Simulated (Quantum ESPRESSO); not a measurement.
Crystal: CrB2.

```
Cr B
1.0
     2.97000    0.00000    0.00000
    -1.48500    2.57210    0.00000
     0.00000    0.00000    3.07000
Cr B
1 2
Direct
  0.00000 0.00000 0.00000
  0.66667 0.33333 0.50000
  0.33333 0.66667 0.50000
```

Base run:

* Program: Quantum ESPRESSO 7.5
* Functional: PBEsol
* Potentials or basis: GBRV 1.5 PBEsol
* Cutoff: 612 eV
* Density cutoff: 4898 eV
* k mesh: 10 × 10 × 9
* Occupations: fermi-dirac, width 0.05 eV
* Spin: collinear spin, ferromagnetic start
* Starting moments: [3.0, 0.0, 0.0] μB
* Hubbard terms: Cr d U = 2 eV

Its results: band gap on the k mesh none (metal or under the smearing width); pressure 2.0 GPa; net moment 2.18 μB per cell; site moments Cr +2.16; B -0.06 μB.

The run is repeated on the same cell with these changes: hubbard terms from Cr d U = 2 eV to Cr d U = 5 eV. What comes out?

Band gap on the k mesh none (metal or under the smearing width); pressure 18.0 GPa; net moment 2.72 μB per cell; site moments Cr +2.76; B -0.10 μB.

Caveats: a cell with one magnetic atom can't hold antiferromagnetic order, which such compounds often take; the U is typed as a test and isn't derived for this compound.

Of two timed runs behind this (PBEsol+U single point; inputs of 3 atoms), the shorter took 23 s of wall time and the longer 26 s, on 2 MPI ranks of Arm Neoverse V1. The hosts were shared, so the times are rough.
